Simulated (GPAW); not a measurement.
The system is MgS.

```xyz
2
Lattice="0.0000 2.8331 2.8331 2.8331 0.0000 2.8331 2.8331 2.8331 0.0000" Properties=species:S:1:pos:R:3 pbc="T T T"
S     1.4166    1.4166    1.4166
Mg    0.0000    0.0000    0.0000
```

The cell comes from a database or a generator and needn't be the stable form of this composition.

- Program: GPAW 26.7.0
- Task: relaxation of cell and atoms
- Functional: PBEsol
- Dispersion: D3(BJ)
- Potentials or basis: PAW data sets generated in the run's folder for this functional
- Cutoff: 800 eV
- Basis: pw
- k mesh: 8 × 8 × 8
- Occupations: fermi-dirac, width 0.05 eV
- Spin: no spin polarisation

At the start: pressure -2.0 GPa; volume 22.74 Å³/atom.

**Question.** How do energy, volume and symmetry change on relaxing?

**Answer.** Over 3 steps the energy falls by 5.0 meV/atom and the volume is 21.93 Å³/atom (-3.6 %); space group F-43m (No. 216, to 0.05 Å).

The path:
| step | energy change (eV) | largest force (eV/Å) | pressure (GPa) | volume (Å³) |
| --- | --- | --- | --- | --- |
| 1 | 0.0000 | 0.0000 | -2.02 | 45.48 |
| 2 | -0.0032 | 0.0000 | -1.69 | 45.20 |
| 3 | -0.0099 | 0.0000 | 0.07 | 43.86 |

Final structure:
```
S Mg
1.0
     0.00000    2.79911    2.79911
     2.79911    0.00000    2.79911
     2.79911    2.79911    0.00000
S Mg
1 1
Direct
  0.25000 0.25000 0.25000
  0.00000 0.00000 0.00000
```

Caveat: the real-space grid changes only in steps as the cell moves.

Cost: the PBEsol+D3(BJ) cell relaxation behind this (2 atoms in its input) took 61 s of wall time on one thread of Arm Neoverse V1. The host was shared, so the time is rough.
